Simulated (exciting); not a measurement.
# CsI (Fm-3m) in exciting: a series of runs

The runs below take CsI through equation of state, with AM05.

Program: exciting sodium. These are calculated values, not measurements. Logs are shortened: lines on timing, memory, paths and dates and some standing lists are left out, and cuts for length are marked.

### Step 1. Starting point

Symmetry: Fm-3m, No. 225, cubic system. The conventional cell has a = 7.810 Å, b = 7.810 Å, c = 7.810 Å, α = 90.00°, β = 90.00°, γ = 90.00°. Around Cs (site symmetry m-3m) lie 6 I at 3.91 Å. I (site symmetry m-3m) is surrounded by 6 Cs at 3.91 Å.

The cell comes from a database or a generator and needn't be the stable form of this composition.

### Step 2. Equation of state, AM05, 55.98 Å³/atom (volume scaled by 0.94)

Input file input.xml:

```xml
<input>
  <title>CsI</title>
  <structure speciespath="./" tshift="false">
    <crystal scale="1">
      <basevect>0.000000000000 7.228889054713 7.228889054713</basevect>
      <basevect>7.228889054713 0.000000000000 7.228889054713</basevect>
      <basevect>7.228889054713 7.228889054713 0.000000000000</basevect>
    </crystal>
    <species speciesfile="Cs.xml" rmt="2.29">
      <atom coord="0.000000000000 0.000000000000 0.000000000000"/>
    </species>
    <species speciesfile="I.xml" rmt="2.29">
      <atom coord="0.500000000000 0.500000000000 0.500000000000"/>
    </species>
  </structure>
  <groundstate do="fromscratch" ngridk="5 5 5" rgkmax="7.5" gmaxvr="14" lmaxapw="9" lmaxmat="9" lmaxvr="8" stype="Fermi Dirac" swidth="0.00036749" nempty="10" ValenceRelativity="iora*" epsengy="1e-06" epspot="1e-06" maxscl="80" outputlevel="normal" lmaxinr="3">
    <libxc exchange="XC_GGA_X_AM05" correlation="XC_GGA_C_AM05"/>
  </groundstate>
</input>
```

Potentials or basis: all-electron LAPW+lo, shipped species files, valence relativity iora*.

The run is started by

```
OMP_NUM_THREADS=1 exciting_smp
```

INFO.OUT:

```text
================================================================================
EXCITING SODIUM started
[... 10 lines left out ...]

 Lattice vectors (cartesian) :
      0.0000000000      7.2288890547      7.2288890547
      7.2288890547      0.0000000000      7.2288890547
      7.2288890547      7.2288890547      0.0000000000

 Reciprocal lattice vectors (cartesian) :
     -0.4345885834      0.4345885834      0.4345885834
      0.4345885834     -0.4345885834      0.4345885834
      0.4345885834      0.4345885834     -0.4345885834

 Unit cell volume                           :     755.5177535455
 Brillouin zone volume                      :       0.3283181795

 Species :    1 (Cs)
     parameters loaded from                 :    Cs.xml
     name                                   :    caesium
     nuclear charge                         :     -55.00000000
     electronic charge                      :      55.00000000
     atomic mass                            :  242271.81440000
     muffin-tin radius                      :       2.29000000
     # of radial points in muffin-tin       :     450

     atomic positions (lattice) :
       1 :   0.00000000  0.00000000  0.00000000

 Species :    2 (I)
     parameters loaded from                 :    I.xml
     name                                   :    iodine
     nuclear charge                         :     -53.00000000
     electronic charge                      :      53.00000000
     atomic mass                            :  231332.69700000
     muffin-tin radius                      :       2.29000000
     # of radial points in muffin-tin       :     400

     atomic positions (lattice) :
       1 :   0.50000000  0.50000000  0.50000000

 Total number of atoms per unit cell        :       2

 Spin treatment                             :    spin-unpolarised

 Number of Bravais lattice symmetries       :      48
 Number of crystal symmetries               :      48

 k-point grid                               :       5    5    5
 Total number of k-points                   :      10
 k-point set is reduced with crystal symmetries

 R^MT_min * |G+k|_max (rgkmax)              :       7.50000000
 Species with R^MT_min                      :       1 (Cs)
 Maximum |G+k| for APW functions            :       3.27510917
 Maximum |G| for potential and density      :      14.00000000

 G-vector grid sizes                        :      48    48    48
 Total number of G-vectors                  :   35053

 Maximum angular momentum used for
     APW functions                          :       9
     computing H and O matrix elements      :       9
     potential and density                  :       8
     inner part of muffin-tin               :       3

 Total nuclear charge                       :    -108.00000000
 Total electronic charge                    :     108.00000000
 Total core charge                          :      72.00000000
 Total valence charge                       :      36.00000000

 Number of empty states                     :      10
 Total number of valence states             :      29

 Maximum Hamiltonian size                   :     488
 Maximum number of plane-waves              :     459
 Total number of local-orbitals             :      29

 Exchange-correlation type                  :     100
     libxc; exchange: Armiento & Mattsson 05; correlation: Armiento & Mattsson 05 (see libxc for references)

 Smearing scheme                            :    Fermi-Dirac
 Smearing width                             :       0.00036749

 Using multisecant Broyden potential mixing
[... 16 lines left out ...]
+ SCF iteration number :    1                                                  +
++++++++++++++++++++++++++++++++++++++++++++++++++++++++++++++++++++++++++++++++
 Total energy                               :    -14899.61881120
 _______________________________________________________________
 Fermi energy                               :         0.08548499
 Kinetic energy                             :     15823.55243249
 Coulomb energy                             :    -30360.22896498
 Exchange energy                            :      -353.24091155
 Correlation energy                         :        -9.70136716

 DOS at Fermi energy (states/Ha/cell)       :         0.00000000

 Electron charges :
     core                                   :        72.00000000
     core leakage                           :         0.00164620
     valence                                :        36.00000000
     interstitial                           :         6.27817712
     charge in muffin-tin spheres :
                  atom     1    Cs          :        51.63346115
                  atom     2     I          :        50.08836173
     total charge in muffin-tins            :       101.72182288
     total charge                           :       108.00000000

 Estimated fundamental gap                  :         0.15769833
        valence-band maximum at    1      0.0000  0.0000  0.0000
     conduction-band minimum at    1      0.0000  0.0000  0.0000

++++++++++++++++++++++++++++++++++++++++++++++++++++++++++++++++++++++++++++++++
+ SCF iteration number :    2                                                  +
++++++++++++++++++++++++++++++++++++++++++++++++++++++++++++++++++++++++++++++++
 Total energy                               :    -14898.51613831
 _______________________________________________________________
 Fermi energy                               :         0.09304391
 Kinetic energy                             :     15824.55029816
 Coulomb energy                             :    -30360.14700597
 Exchange energy                            :      -353.21922493
 Correlation energy                         :        -9.70020558

 DOS at Fermi energy (states/Ha/cell)       :         0.00000000

 Electron charges :
     core                                   :        72.00000000
     core leakage                           :         0.00165148
     valence                                :        36.00000000
     interstitial                           :         6.32195559
     charge in muffin-tin spheres :
                  atom     1    Cs          :        51.65470284
                  atom     2     I          :        50.02334158
     total charge in muffin-tins            :       101.67804441
     total charge                           :       108.00000000

 Estimated fundamental gap                  :         0.15178291
        valence-band maximum at    1      0.0000  0.0000  0.0000
     conduction-band minimum at    1      0.0000  0.0000  0.0000

 RMS change in effective potential (target) :  0.331227E-01  ( 0.100000E-05)
 Absolute change in total energy   (target) :   1.10267      ( 0.100000E-05)
 Charge distance                   (target) :  0.131245E-02  ( 0.100000E-04)

++++++++++++++++++++++++++++++++++++++++++++++++++++++++++++++++++++++++++++++++
+ SCF iteration number :    3                                                  +
++++++++++++++++++++++++++++++++++++++++++++++++++++++++++++++++++++++++++++++++
 Total energy                               :    -14898.10019965
 _______________________________________________________________
 Fermi energy                               :         0.09789100
 Kinetic energy                             :     15825.02774491
 Coulomb energy                             :    -30360.21690727
 Exchange energy                            :      -353.21139602
 Correlation energy                         :        -9.69964127
[... 515 lines left out ...]
 Electron charges :
     core                                   :        72.00000000
     core leakage                           :         0.00164291
     valence                                :        36.00000000
     interstitial                           :         6.36894646
     charge in muffin-tin spheres :
                  atom     1    Cs          :        51.67639292
                  atom     2     I          :        49.95466062
     total charge in muffin-tins            :       101.63105354
     total charge                           :       108.00000000

 Estimated fundamental gap                  :         0.15130524
        valence-band maximum at    1      0.0000  0.0000  0.0000
     conduction-band minimum at    1      0.0000  0.0000  0.0000

 RMS change in effective potential (target) :  0.184539E-07  ( 0.100000E-05)
 Absolute change in total energy   (target) :  0.265367E-06  ( 0.100000E-05)
 Charge distance                   (target) :  0.367947E-09  ( 0.100000E-04)

++++++++++++++++++++++++++++++++++++++++++++++++++++++++++++++++++++++++++++++++
+ SCF iteration number :   20                                                  +
++++++++++++++++++++++++++++++++++++++++++++++++++++++++++++++++++++++++++++++++
 Total energy                               :    -14898.05295525
 _______________________________________________________________
 Fermi energy                               :         0.10748889
 Kinetic energy                             :     15825.38494825
 Coulomb energy                             :    -30360.52429225
 Exchange energy                            :      -353.21422861
 Correlation energy                         :        -9.69938263

 DOS at Fermi energy (states/Ha/cell)       :         0.00000000

 Electron charges :
     core                                   :        72.00000000
     core leakage                           :         0.00164291
     valence                                :        36.00000000
     interstitial                           :         6.36894646
     charge in muffin-tin spheres :
                  atom     1    Cs          :        51.67639292
                  atom     2     I          :        49.95466062
     total charge in muffin-tins            :       101.63105354
     total charge                           :       108.00000000

 Estimated fundamental gap                  :         0.15130524
        valence-band maximum at    1      0.0000  0.0000  0.0000
     conduction-band minimum at    1      0.0000  0.0000  0.0000

 RMS change in effective potential (target) :  0.127564E-07  ( 0.100000E-05)
 Absolute change in total energy   (target) :  0.384538E-06  ( 0.100000E-05)
 Charge distance                   (target) :  0.173867E-09  ( 0.100000E-04)

++++++++++++++++++++++++++++++++++++++++++++++++++++++++++++++++++++++++++++++++
| Convergency criteria checked for the last 2 iterations                       +
| Convergence targets achieved. Performing final SCF iteration                 +
++++++++++++++++++++++++++++++++++++++++++++++++++++++++++++++++++++++++++++++++
 Total energy                               :    -14898.05295514
 _______________________________________________________________
 Fermi energy                               :         0.10748889
 Kinetic energy                             :     15825.38494826
 Coulomb energy                             :    -30360.52429216
 Exchange energy                            :      -353.21422861
 Correlation energy                         :        -9.69938263

 DOS at Fermi energy (states/Ha/cell)       :         0.00000000

 Electron charges :
     core                                   :        72.00000000
     core leakage                           :         0.00164291
     valence                                :        36.00000000
     interstitial                           :         6.36894646
     charge in muffin-tin spheres :
                  atom     1    Cs          :        51.67639292
                  atom     2     I          :        49.95466062
     total charge in muffin-tins            :       101.63105354
     total charge                           :       108.00000000

 Estimated fundamental gap                  :         0.15130524
        valence-band maximum at    1      0.0000  0.0000  0.0000
     conduction-band minimum at    1      0.0000  0.0000  0.0000

++++++++++++++++++++++++++++++++++++++++++++++++++++++++++++++++++++++++++++++++
[... 12 lines left out ...]
| EXCITING SODIUM stopped                                                      =
================================================================================
```

Wall time 2.4 min (1 thread of Arm Neoverse N1, shared host); peak memory 0.15 GiB.

What came out:

| Item | Value |
| --- | --- |
| Free energy | -405396.6733 eV |
| Band gap on the k mesh | 4.12 eV, direct |
| All electrons inside the program's atomic spheres | Cs 51.68; I 49.95 (radii Cs 2.29, I 2.29 bohr) |

Caveat: rgkmax is low for these elements, so energy differences scatter by about 1 meV per atom; spin-orbit coupling is left out, which moves the levels of the heavy elements; an odd mesh through Γ misses points on the zone boundary, where band edges often lie.

### Step 3. Equation of state, AM05, 59.55 Å³/atom

Input file input.xml:

```xml
<input>
  <title>CsI</title>
  <structure speciespath="./" tshift="false">
    <crystal scale="1">
      <basevect>0.000000000000 7.379534060691 7.379534060691</basevect>
      <basevect>7.379534060691 0.000000000000 7.379534060691</basevect>
      <basevect>7.379534060691 7.379534060691 0.000000000000</basevect>
    </crystal>
    <species speciesfile="Cs.xml" rmt="2.29">
      <atom coord="0.000000000000 0.000000000000 0.000000000000"/>
    </species>
    <species speciesfile="I.xml" rmt="2.29">
      <atom coord="0.500000000000 0.500000000000 0.500000000000"/>
    </species>
  </structure>
  <groundstate do="fromscratch" ngridk="6 6 6" rgkmax="7.5" gmaxvr="14" lmaxapw="10" lmaxmat="10" lmaxvr="8" stype="Fermi Dirac" swidth="0.00036749" nempty="10" ValenceRelativity="iora*" epsengy="1e-06" epspot="1e-06" maxscl="80" outputlevel="normal" radialgridtype="expocubic">
    <libxc exchange="XC_GGA_X_AM05" correlation="XC_GGA_C_AM05"/>
  </groundstate>
</input>
```

Potentials or basis: all-electron LAPW+lo, shipped species files, valence relativity iora*.

The run is started by

```
OMP_NUM_THREADS=1 exciting_smp
```

Run time: 5.2 min. Hardware: 1 thread of Arm Neoverse N1, shared host; peak memory 0.19 GiB.

The run converged. Its results:

```
Free energy                                       : -405396.6891 eV
Band gap on the k mesh                            : 3.99 eV, direct
All electrons inside the program's atomic spheres : Cs 51.67; I 49.94 (radii Cs 2.29, I 2.29 bohr)
```

Caveat: rgkmax is low for these elements, so energy differences scatter by about 1 meV per atom; spin-orbit coupling is left out, which moves the levels of the heavy elements.

### Step 4. Equation of state, AM05, 63.12 Å³/atom (volume scaled by 1.06)

Input file input.xml:

```xml
<input>
  <title>CsI</title>
  <structure speciespath="./" tshift="false">
    <crystal scale="1">
      <basevect>0.000000000000 7.524267551707 7.524267551707</basevect>
      <basevect>7.524267551707 0.000000000000 7.524267551707</basevect>
      <basevect>7.524267551707 7.524267551707 0.000000000000</basevect>
    </crystal>
    <species speciesfile="Cs.xml" rmt="1.83">
      <atom coord="0.000000000000 0.000000000000 0.000000000000"/>
    </species>
    <species speciesfile="I.xml" rmt="1.83">
      <atom coord="0.500000000000 0.500000000000 0.500000000000"/>
    </species>
  </structure>
  <groundstate do="fromscratch" ngridk="6 6 6" rgkmax="7.5" gmaxvr="14" lmaxapw="10" lmaxmat="10" lmaxvr="8" stype="Fermi Dirac" swidth="0.00036749" nempty="10" ValenceRelativity="iora*" epsengy="1e-06" epspot="1e-06" maxscl="80" outputlevel="normal" niterconvcheck="3" cfdamp="0.1">
    <libxc exchange="XC_GGA_X_AM05" correlation="XC_GGA_C_AM05"/>
  </groundstate>
</input>
```

The run is started by

```
OMP_NUM_THREADS=1 exciting_smp
```

Run time: 15 min. Hardware: 1 thread of Arm Neoverse N1, shared host; peak memory 0.2 GiB.

It converged, with:

```
Free energy                                       : -405395.8158 eV
Band gap on the k mesh                            : 3.87 eV, direct
All electrons inside the program's atomic spheres : Cs 49.53; I 47.96 (radii Cs 1.83, I 1.83 bohr)
```

Caveat: rgkmax is low for these elements, so energy differences scatter by about 1 meV per atom; spin-orbit coupling is left out, which moves the levels of the heavy elements.
